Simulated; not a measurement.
## SiO2 — field gradients at the nuclei

The cell is a computed structure from the Materials Project (it need not be an observed phase).

```yaml
crystal:
  lattice:
    - [5.18680, 0.00000, 0.00000]
    - [0.00000, 8.46472, 0.00000]
    - [-2.55106, 0.00000, 4.56164]
  atoms:
    - { symbol: Si, position: [0.62242, 0.93879, 0.35239] }
    - { symbol: Si, position: [0.37758, 0.43879, 0.64761] }
    - { symbol: Si, position: [0.28910, 0.06358, 0.68568] }
    - { symbol: Si, position: [0.71090, 0.56358, 0.31432] }
    - { symbol: O, position: [0.93863, 0.02664, 0.52906] }
    - { symbol: O, position: [0.06137, 0.52664, 0.47094] }
    - { symbol: O, position: [0.44082, 0.01224, 0.02641] }
    - { symbol: O, position: [0.56371, 0.46511, 0.47624] }
    - { symbol: O, position: [0.33352, 0.25114, 0.66598] }
    - { symbol: O, position: [0.55918, 0.51224, 0.97359] }
    - { symbol: O, position: [0.43629, 0.96511, 0.52376] }
    - { symbol: O, position: [0.66648, 0.75114, 0.33402] }
```

Atoms are numbered from 1 in the order listed; like atoms form one site, named after its first atom.

All values are calculated (DFT, r2SCAN, plane waves and PAW (field gradients read without the response of the frozen cores, which leaves them typically 4 to 6 % off), scalar-relativistic, 500 eV cutoff, Γ-centred 5×3×5 k-points, Fermi–Dirac smearing 0.02 eV), not measured.

Conventions: |V_zz| ≥ |V_yy| ≥ |V_xx|, η = (V_xx − V_yy)/V_zz, C_Q = eQV_zz/h. Directions are in the Cartesian axes of the cell vectors above, for the atom listed; none is given where the gradient is under 0.02 or η is above 0.95.

| site | first atom | first shell | V_zz (10²¹ V/m²) | η | direction of V_zz (x, y, z) |
| --- | --- | --- | --- | --- | --- |
| Si1 | 1 | 4 O at 1.61–1.62 Å | 0.20 | 0.12 | 0.28 0.94 -0.19 |
| Si3 | 3 | 4 O at 1.61–1.62 Å | 0.17 | 0.50 | -0.25 0.97 -0.07 |
| O5 | 5 | 2 Si at 1.62 Å, angle 162° | 10.75 | 0.05 | 0.82 0.33 0.48 |
| O7 | 7 | 2 Si at 1.62 Å, angle 170° | 10.92 | 0.02 | 0.01 -0.33 0.94 |
| O8 | 8 | 2 Si at 1.62 Å, angle 157° | 10.56 | 0.09 | 0.81 0.33 -0.48 |
| O9 | 9 | 2 Si at 1.61 Å, angle 180° | 10.96 | 0.00 | 0.16 0.99 -0.05 |

At O5, O7, O8 and O9 V_zz points along the line of its two bonds (within 1°) in each case.

Run time: the run behind this (12 atoms in its input) took 53 s of wall time on one thread of Intel Xeon Platinum 8259CL (Skylake/Cascade Lake), with a peak memory of 0.9 GiB. Command: `dft run input.yaml --threads 1 --pin off --max-ram 3072MiB --backend cpu --events-out ev --progress --plain --runs-dir out`. The host was shared with other jobs. The program was a development build.
